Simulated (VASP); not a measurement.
Write the native input for VASP 6.6.1 that does the following.

| Item | Value |
| --- | --- |
| Task | single point |
| Functional | PBE |
| Dispersion | D3(BJ) |
| Potentials or basis | VASP PAW PBE potentials, release 64 (Si) |
| Cutoff | 520 eV |
| k mesh | 28 × 28 × 28 |
| Occupations | gaussian, width 0.15 eV |
| Spin | no spin polarisation |
| Dipole correction | no |
| Further INCAR settings | ALGO = Normal; EDIFF = 1e-06; NBANDS = 8 |

The structure of Si lies in POSCAR:

```
Si
1.0
    0.0000000000      1.8054944207      1.9005204428
    1.8054944207      0.0000000000      1.9005204428
    1.8054944207      1.8054944207      0.0000000000
Si
1
Direct
    0.0000000000      0.0000000000      0.0000000000
```

This cell differs from its parent crystal: strain -0.050 along x and y, +0.000 along z.

These files were run (other wordings do the same):

INCAR

```
SYSTEM = Si
ALGO = Normal ; EDIFF = 1E-6
ENCUT = 520 ; GGA = PE
ISIF = 2 ; ISMEAR = 0
IVDW = 12 ; LASPH = .True.
LCHARG = .True. ; LELF = .True.
LREAL = .False. ; LVHAR = .True.
LWAVE = .False. ; NBANDS = 8
NELM = 60 ; PREC = Accurate
SIGMA = 0.15
```

KPOINTS

```
k-points
0
Gamma
  28 28 28
  0 0 0
```

Potentials or basis: VASP PAW PBE potentials, release 64 (Si).

Launch:

```sh
$ cat potpaw_PBE.64/Si/POTCAR > POTCAR
$ mpirun -np 1 vasp_std > vasp.out
```

Results of the run:

```json
{
  "Pressure": "11.3 GPa",
  "Band gap on the k mesh": "zero (bands 2 and 3 overlap by 15.90 eV)",
  "Dispersion energy per atom": "-0.503 eV"
}
```

Caveat: the cell differs from its parent crystal (strain -0.050 along x and y, +0.000 along z); the cell stands under pressure.

It took 42 s on 1 thread of Intel(R) Xeon(R) 6975P-C (Granite Rapids), on a shared host, peak memory 0.24 GiB.
